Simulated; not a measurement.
RbCdF3 (Pm-3m) from a database of computed structures, relaxed with r2SCAN in a PAW code: space group Pm-3m (No. 221), cubic; a = 4.415 Å in the conventional setting, 17.21 Å³ an atom. Rb has 12 F at 3.12 Å; Cd has 6 F at 2.21 Å; F has 2 Cd at 2.21 Å and 4 Rb at 3.12 Å. The primitive cell holds 5 atoms in 86.03 Å³. Spin-unpolarised throughout; all numbers are computed.

Computed values: PBE gives a gap of 3.23 eV and PBE0 (25 % exact exchange) 5.98 eV; one over PBE's mean ε∞ is 0.411. HSE06 (4×4×4) gives a least gap of 5.23 eV and a least direct gap of 7.00 eV. In PBE's bands the lowest conduction level rises by 0.045 eV from Γ to the point 0.0712 1/Å along Γ–X; the direct gap at Γ is 4.80 eV. PBEsol's static dielectric constant, on its own cell, is 17.0. r2SCAN's ε∞ is 2.30.

What is the density?
The cell holds 1 Rb, 1 Cd, 3 F: M = 1×85.468 + 1×112.414 + 3×18.998 = 254.88 u in V = 86.03 Å³. ρ = 1.66054 × M/V = 1.66054 × 254.88/86.03 = 4.920 g/cm³, for the static r2SCAN lattice.

Taking the gap as linear in the share of unscreened exchange, estimate the gap of the hybrid whose share is 1/ε∞.
The slope is (5.98 − 3.23)/0.25 = 11.00 eV per unit share, so E_g ≈ 3.23 + 11.00 × 0.411 = 7.75 eV. The run with that share gives 7.85 eV (4×4×4 mesh), +0.09 eV from the straight line.

At what wavelength does absorption set in by HSE06, excitons left aside?
λ = 1239.84 eV nm/E: 237 nm for the least gap, where it needs phonons and is weak, and 177 nm for direct transitions. That lies in the ultraviolet, so by this gap the crystal is transparent to visible light.

Estimate the electron mass at Γ from the rise of PBE's conduction level.
A parabola gives m*/mₑ = (ħ²/2mₑ) k²/ΔE = 3.810 × 0.0712²/0.045 = 0.429. The band flattens away from Γ; with E(1 + E/E_g) = ħ²k²/2m* the mass at the edge is 0.429/(1 + 0.045/4.80) = 0.425 (1/E_g is only a rough value for the bending). It is PBE's mass, and a gap that is too small makes it too light.

With that mass, what binding energy and radius does a hydrogenic donor have?
E_D = 13.606 eV × m*/ε⁰² = 13.606 × 0.425/17.0² = 20 meV; a_D = 0.529 Å × ε⁰/m* = 21 Å. That spans several cells, as the model needs; central-cell and polaron corrections are left out.

What refractive index and reflectivity at normal incidence follow, below the gap and above the phonons?
n = √2.30 = 1.517; R = ((n − 1)/(n + 1))² = (0.517/2.517)² = 4.2 % a face.

The runs are scalar-relativistic, without spin-orbit coupling.

The meshes of the hybrids are coarse, so their gaps aren't converged to the digits shown.

Cost: 11 timed runs behind this took 0.87 to 31 s of wall time each (median 7.4 s), on 4 threads of Arm Neoverse V2. Among them: PBE band structure (5 atoms), 1.5 s; PBE relaxation (5 atoms), 3.4 s; PBEsol relaxation (5 atoms), 4 s; PBE0 single point (5 atoms), 19 s; HSE06 single point (5 atoms), 19 s; PBEsol phonon run, 31 s. Launch command: `dft run input.yaml --threads 4 --pin off --max-ram 5529MiB --backend cpu --events-out ev --progress --plain --runs-dir out`. This isn't a like-for-like benchmark. The hosts were shared with other jobs. The program was a development build.
